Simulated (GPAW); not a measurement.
Input of a GPAW 26.7.0 run:

Contents of run.py:

```python
from ase.filters import FrechetCellFilter
from ase.io import read, write
from ase.optimize import BFGS
from gpaw import GPAW, PW, setup_paths

setup_paths.insert(0, '.')

atoms = read('ZrN.xyz')

calc = GPAW(mode=PW(800),
            xc='PBEsol',
            kpts={'size': (10, 10, 10), 'gamma': True},
            occupations={'name': 'fermi-dirac', 'width': 0.05},
            nbands=19,
            convergence={'density': 1e-05, 'forces': 0.0001},
            maxiter=150,
            txt='gpaw.txt')
atoms.calc = calc
opt = BFGS(FrechetCellFilter(atoms), trajectory='relax.traj', logfile='-')
done = opt.run(fmax=0.02, steps=60)
calc.write('gs.gpw')
write('result.traj', atoms)
print('Converged:', done)
print('Cell:', atoms.cell.cellpar().round(4))
print('Volume:', round(atoms.get_volume(), 4))
print(atoms.get_scaled_positions().round(5))
```

File ZrN.xyz:

```xyz
2
Lattice="0.0000000000 2.3000000000 2.3000000000 2.3000000000 0.0000000000 2.3000000000 2.3000000000 2.3000000000 0.0000000000" Properties=species:S:1:pos:R:3 pbc="T T T"
Zr     2.3000000000      2.3000000000      2.3000000000
N      0.0000000000      0.0000000000      0.0000000000
```

Potentials or basis: PAW data sets generated in the run's folder for this functional, pw.

The run is started by

```console
$ gpaw-setup -f PBEsol N Zr
$ OMP_NUM_THREADS=1 python run.py
```

**Question.** What does it give for the band gap on the k mesh?

**Answer.** None (metal or under the smearing width).

**Question.** Predict the relaxed cell.

**Answer.** a = 3.211 Å, b = 3.211 Å, c = 3.211 Å, α = 60.00°, β = 60.00°, γ = 60.00°.

**Question.** Estimate the relaxed volume.

**Answer.** 11.70 Å³/atom.

**Question.** What does it give for the space group after relaxing (to 0.05 Å)?

**Answer.** Fm-3m (No. 225).

Final structure:
```
Zr N
1.0
     0.00000    2.27043    2.27043
     2.27043    0.00000    2.27043
     2.27043    2.27043    0.00000
Zr N
1 1
Direct
  0.50000 0.50000 0.50000
  0.00000 0.00000 0.00000
```

Caveat: the real-space grid changes only in steps as the cell moves.

Run time: the PBEsol cell relaxation behind this (2 atoms in its input) took 96 s (wall time) on one thread of Arm Neoverse V1. The host was shared with other jobs, which can slow a run.
